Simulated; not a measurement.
YbAl3: the effect of functional

YbAl3:

```xyz
4
Lattice="4.3486 0.0000 0.0000 0.0000 4.3486 0.0000 0.0000 0.0000 4.3486" Properties=species:S:1:pos:R:3 pbc="T T T"
Yb    0.0000    0.0000    0.0000
Al    2.1743    0.0000    2.1743
Al    2.1743    2.1743    0.0000
Al    0.0000    2.1743    2.1743
```

The cell comes from a database or a generator and needn't be the stable form of this composition.

The cell isn't the ideal one: volume scaled by 1.04.

Alike in all runs:

| Item | Value |
| --- | --- |
| Program | unnamed code |
| Task | single point |
| Potentials or basis | built-in PAW |
| k mesh | 6 × 6 × 6 |
| Occupations | fermi-dirac, width 0.05 eV |
| Spin | collinear spin, ferromagnetic start |
| Starting moments | [1.0, 0.0, 0.0, 0.0] μB |

```csv
functional,cutoff,pressure (GPa)
LDA,420 eV (not typed: the program's choice for these potentials),-8.6
PBEsol,420 eV (not typed: the program's choice for these potentials),-6.9
r2SCAN,500 eV (not typed: the program's choice for these potentials),?
```

What does the run with functional r2SCAN give?

Pressure -6.3 GPa.

Caveats: the PAW data sets come from PBE, with cores solved anew for the run's functional, which leaves a small shift of forces and pressure; the starting moments weren't kept; the magnetic or orbital state may not be the lowest (some runs).

Wall time of the runs with 4 atoms in the input: PBEsol single point, 3.2 s on 2 threads of Arm Neoverse V2; LDA single point, 4.9 s on one thread of Intel Xeon at 2.3 GHz; r2SCAN single point, 11 s on 2 threads of Arm Neoverse V2. Each time covers all that its run computed. The hosts were shared with other jobs. The program was a development build.
